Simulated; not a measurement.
**Calculated gradients around a point defect for Si3N4 with oxygen replacing N**

Defect: oxygen replacing N, cell charge +1, 56 atoms; a supercell of Si3N4 (space group P31c) built from a Materials Project structure (computed, not necessarily an observed phase), with the ions relaxed around the defect (PBE).

Space group P3 (No. 143); a = 7.7522, c = 11.2377 Å, γ = 120.00°.

| site | Wyckoff | site symmetry | x | y | z |
| --- | --- | --- | --- | --- | --- |
| Si1 | 3d | 1 | 0.0818 | 0.5698 | 0.0965 |
| Si2 | 3d | 1 | 0.0830 | 0.5702 | 0.5993 |
| Si5 | 3d | 1 | 0.9147 | 0.1679 | 0.4954 |
| Si6 | 3d | 1 | 0.9141 | 0.1674 | 0.9938 |
| Si7 | 3d | 1 | 0.5671 | 0.0724 | 0.3498 |
| Si8 | 3d | 1 | 0.5705 | 0.0827 | 0.8477 |
| Si9 | 3d | 1 | 0.0847 | 0.2523 | 0.2430 |
| Si10 | 3d | 1 | 0.0863 | 0.2534 | 0.7451 |
| N25 | 3d | 1 | 0.3451 | 0.3867 | 0.2339 |
| N26 | 3d | 1 | 0.3443 | 0.3897 | 0.7343 |
| N29 | 3d | 1 | 0.3925 | 0.3440 | 0.4850 |
| N30 | 3d | 1 | 0.3896 | 0.3439 | 0.9842 |
| N33 | 1a | 3.. | 0.0000 | 0.0000 | 0.4937 |
| N34 | 1a | 3.. | 0.0000 | 0.0000 | 0.9955 |
| N35 | 3d | 1 | 0.9925 | 0.3140 | 0.3664 |
| N36 | 3d | 1 | 0.9981 | 0.3167 | 0.8680 |
| N37 | 1a | 3.. | 0.0000 | 0.0000 | 0.2453 |
| N38 | 1a | 3.. | 0.0000 | 0.0000 | 0.7448 |
| O | 1c | 3.. | 0.6667 | 0.3333 | 0.3229 |
| N40 | 1c | 3.. | 0.6667 | 0.3333 | 0.8181 |
| N41 | 3d | 1 | 0.6815 | 0.6831 | 0.1180 |
| N42 | 3d | 1 | 0.6813 | 0.6851 | 0.6177 |
| N47 | 1b | 3.. | 0.3333 | 0.6667 | 0.0708 |
| N48 | 1b | 3.. | 0.3333 | 0.6667 | 0.5667 |

One atom of each set is listed.

The numbers come from a DFT calculation (PBE, plane waves and PAW, scalar-relativistic, 420 eV cutoff, Γ-centred 3×3×2 k-points, Fermi–Dirac smearing 0.01 eV, cell charge +1).

C_Q = eQV_zz/h, which is 24.18 MHz for Q = 1 b and V_zz = 10²¹ V/m²; η = (V_xx − V_yy)/V_zz.

Moments used: Q(17O) = -25.58 mb; Q(14N) = 20.44 mb. A dash for C_Q marks nuclei without such a moment.

The last gradient column comes from a run on the pure host: its own cell of 28 atoms at the same lattice, PBE, 4×4×5 k-points, ions relaxed with PBE. Small differences can come from the two k-meshes. Its pressure is 5 GPa.

Task: What gradients do the nuclei at and around the defect feel?

Result: The run is not spin-polarised.

| site | atoms alike | distance (Å) | V_zz (10²¹ V/m²) | η | C_Q (MHz) | V_zz (η) in the pure host |
| --- | --- | --- | --- | --- | --- | --- |
| O | 1 | 0.00 | -9.07 | 0.00 | 5.61 | N -3.78 (0.00) |
| Si7 | 3 | 1.79 | 5.56 | 0.28 | – | 1.57 (0.95) |
| N35 | 3 | 2.65 | -4.23 | 0.04 | -2.09 | -4.36 (0.11) |
| N29 | 3 | 2.83 | -4.39 | 0.11 | -2.17 | -4.52 (0.12) |
| N25 | 3 | 2.90 | -4.53 | 0.25 | -2.24 | -4.52 (0.12) |
| Si5 | 3 | 3.40 | 1.62 | 0.67 | – | 0.88 (0.72) |
| N41 | 3 | 3.51 | -4.29 | 0.13 | -2.12 | -4.36 (0.11) |
| Si9 | 3 | 3.71 | 0.70 | 0.58 | – | 0.88 (0.72) |
| Si1 | 3 | 3.78 | -2.12 | 0.90 | – | 1.57 (0.95) |
| Si2 | 3 | 4.18 | -1.37 | 0.82 | – | 1.57 (0.95) |
| N42 | 3 | 4.26 | -4.31 | 0.12 | -2.13 | -4.36 (0.11) |
| N30 | 3 | 4.39 | -4.50 | 0.14 | -2.22 | -4.52 (0.12) |
| Si10 | 3 | 5.96 | 1.23 | 0.51 | – | 0.88 (0.72) |
| N38 | 1 | 6.52 | -5.38 | 0.00 | -2.66 | -5.48 (0.00) |

The nearest sites are listed, then the nearest (where missing) and the farthest of each element: 14 of 24 sites, with |V_zz| up to 5.62 on the others.

Against the pure host, among the host's own atoms, the gradient tensor moves most on Si7 at 1.79 Å, by 6.32 along its most changed direction (V_zz from 1.57 to 5.56, now along another axis); on N38, the farthest listed (6.52 Å), it moves by 0.10. On Si7, Si1 and Si2 the largest value lies along another axis than in the host, so the two V_zz can't be compared directly.

The impurity has 3 Si at 1.79 Å.

The defect repeats with the cell of 56 atoms, so it feels its images. Si10 and N38 lie about as near to a second image as to the first, so V_zz and η there (zeros too) aren't those beside a lone defect. The relaxation keeps the site symmetry 3 of the start, so the impurity can move only along its axis; a start off the site could end lower. A uniform background compensates the cell's charge. The cell keeps the host's lattice, and with the defect in it the PBE pressure is 6 GPa (in a charged cell this depends on the convention for the mean potential). Where η is near 1 the sign of V_zz means little.

Timing: of two timed runs behind this (inputs of 28 to 56 atoms), the shorter needed 59 s of wall time and the longer 6.3 min, on 1 to 4 threads of Arm Neoverse N1 or Arm Neoverse V1. Launch command of the longer: `dft run input.yaml --threads 1 --pin off --max-ram 3072MiB --backend cpu --events-out ev --progress --plain --runs-dir out`. The machines were shared, so the times are rough. The program was a development build.
